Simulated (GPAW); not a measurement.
AlPt:

```
Pt Al
1.0
     3.09155    0.00000    0.00000
     0.00000    3.09155    0.00000
     0.00000    0.00000    3.09155
Pt Al
1 1
Direct
  0.50000 0.50000 0.50000
  0.00000 0.00000 0.00000
```

Measurements of this composition are mostly on another form, of space group No. 198.

```yaml
Program: GPAW 26.7.0
Task: single point
Functional: PBE
Potentials_or_basis: GPAW PAW data sets (gpaw-data 1.2.1)
Cutoff: 600 eV
Basis: pw
k_mesh: 9 × 9 × 9
Occupations: fermi-dirac, width 0.05 eV
Spin: no spin polarisation
```

On this cell: pressure 0.2 GPa; largest force zero by symmetry; band gap on the k mesh none (metal or under the smearing width).

The same run follows on a disturbed copy (atoms moved at random, drawn with an rms of 0.05 Å):

```
Pt Al
1.0
     3.09155    0.00000    0.00000
     0.00000    3.09155    0.00000
     0.00000    0.00000    3.09155
Pt Al
1 1
Direct
  0.50628 0.51970 0.49067
  0.99902 0.99472 0.00385
```

**Question.** What changes?

**Answer.** The energy (extrapolated to zero smearing) moves by +8.0 meV/atom; pressure 0.7 GPa; largest force 0.358 eV/Å; band gap on the k mesh none (metal or under the smearing width).

Forces on the atoms (eV/Å):
```
Pt  -0.091 -0.305  0.164
Al   0.091  0.305 -0.164
```

Stress tensor (GPa, compression positive):
```
 0.84  0.22 -0.12
 0.22  0.59 -0.40
-0.12 -0.40  0.78
```

Of two timed runs behind this (PBE single point; inputs of 2 atoms), the shorter took 13 s of wall time and the longer 1.8 min, on one thread of Intel Xeon Platinum 8375C (Ice Lake). The hosts were shared with other jobs, which can slow a run.
